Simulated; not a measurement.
The system is CaH2O2 (Portlandite).

```xyz
5
Lattice="3.5890 0.0000 0.0000 -1.7945 3.1082 0.0000 0.0000 0.0000 4.9110" Properties=species:S:1:pos:R:3 pbc="T T T"
Ca    0.0000    0.0000    0.0000
O     1.7945    1.0361    1.1497
O     0.0000    2.0721    3.7613
H     1.7945    1.0361    2.1044
H     0.0000    2.0721    2.8066
```

Base run:

- Program: an electronic-structure code
- Functional: PBE
- Potentials or basis: built-in PAW
- Cutoff: 420 eV (not typed: the program's choice for these potentials)
- k mesh: 9 × 9 × 6
- Occupations: fermi-dirac, width 0.05 eV
- Spin: no spin polarisation

Its results: band gap on the k mesh 4.27 eV, direct; pressure 2.7 GPa; largest force 0.798 eV/Å.

Task: The run is repeated on the same cell with these changes: functional from PBE to PBEsol. What comes out?

Result: Band gap on the k mesh 4.10 eV, direct; pressure 0.2 GPa; largest force 1.090 eV/Å.

PBEsol binds more tightly than PBE, so the same cell stands under less pressure.

Caveats: the PAW data sets come from PBE, with cores solved anew for the run's functional, which leaves a small shift of forces and pressure (some runs); forces of over 1 eV/Å show positions far from the minimum, so gaps and moduli don't describe the material at rest (some runs).

Wall-clock times with 5 atoms in the input: PBEsol band structure, 2.5 s; PBE band structure, 2.8 s. They ran on 2 threads of Intel Xeon 6975P-C (Granite Rapids). Launch command: `dft run input.yaml --threads 2 --pin off --max-ram 5632MiB --backend cpu --events-out ev --progress --plain --runs-dir out`. This isn't a like-for-like benchmark. The hosts were shared with other jobs. The program was a development build.
